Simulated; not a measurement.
# SnTe: the effect of functional

Crystal: SnTe.

```
Te Sn
1.0
     0.00000    3.56234    3.56234
     3.56234    0.00000    3.56234
     3.56234    3.56234    0.00000
Te Sn
1 1
Direct
  0.25000 0.25000 0.25000
  0.00000 0.00000 0.00000
```

Measurements of this composition are mostly on another form, of space group No. 225.

The cell isn't the ideal one: volume scaled by 0.96.

Alike in all runs:

| Property | Result |
| --- | --- |
| Program | unnamed code |
| Task | single point |
| Potentials or basis | all-electron LAPW, scalar-relativistic |
| Cutoff | 196 eV (chosen from the basis error) |
| Basis error allowed | 0.001 eV/atom |
| k mesh | 7 × 7 × 7 |
| Occupations | fermi-dirac, width 0.05 eV |
| Spin | no spin polarisation |

```tsv
functional	gap on the mesh (eV)	pressure (GPa)
LDA	0.17	-1.3
PBEsol	?	?
r2SCAN	0.30	0.5
```

Task: What does the run with functional PBEsol give?

Result: gap on the mesh 0.19 eV; pressure -0.4 GPa.

Caveats: spin-orbit coupling is left out, which moves the levels of the heavy elements; an odd mesh through Γ misses points on the zone boundary, where band edges often lie.

Wall-clock times with 2 atoms in the input: PBEsol single point, 11 s; LDA single point, 11 s; r2SCAN single point, 15 s. They ran on one thread of Intel Xeon Platinum 8375C (Ice Lake). This isn't a like-for-like benchmark. The hosts were shared, so the times are rough. The program was a development build.
